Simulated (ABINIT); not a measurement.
Crystal: TbO2.

```
CELL_PARAMETERS angstrom
0.00000 2.61000 2.61000
2.61000 0.00000 2.61000
2.61000 2.61000 0.00000
ATOMIC_POSITIONS crystal
Tb 0.00000 0.00000 0.00000
O 0.75000 0.75000 0.75000
O 0.25000 0.25000 0.25000
```

```yaml
Program: ABINIT 10.8.3 (patched build)
Task: relaxation of cell and atoms
Functional: PBEsol
Potentials_or_basis: JTH PAW PBE v2.0
Cutoff: 626 eV
k_mesh: 7 × 7 × 7
Occupations: fermi-dirac, width 0.05 eV
Spin: collinear spin, ferromagnetic start
Starting_moments: "[6.0, 0.0, 0.0] μB"
```

At the start: pressure 11.0 GPa; volume 11.85 Å³/atom.

**Question.** Where does the relaxation end?

**Answer.** Over 5 steps the energy falls by 21.0 meV/atom and the volume is 12.49 Å³/atom (+5.4 %); space group Fm-3m (No. 225, to 0.05 Å); moment 6.99 μB per cell.

The path:
```csv
step,energy change (eV),largest force (eV/Å),pressure (GPa),volume (Å³)
1,0.0000,0.0000,11.02,35.56
2,-0.0549,0.0000,3.71,36.77
3,-0.0629,0.0000,0.24,37.43
4,-0.0630,0.0000,0.01,37.48
5,-0.0630,0.0000,0.00,37.48
```

Final structure:
```xyz
3
Lattice="0.0000 2.6562 2.6562 2.6562 0.0000 2.6562 2.6562 2.6562 0.0000" Properties=species:S:1:pos:R:3 pbc="T T T"
Tb    0.0000    0.0000    0.0000
O     3.9843    3.9843    3.9843
O     1.3281    1.3281    1.3281
```

Caveat: the magnetic or orbital state may not be the lowest; the PAW data sets were made with another functional, which shifts forces and pressure a little; without U or exact exchange the f levels are misplaced, which can shift volumes.
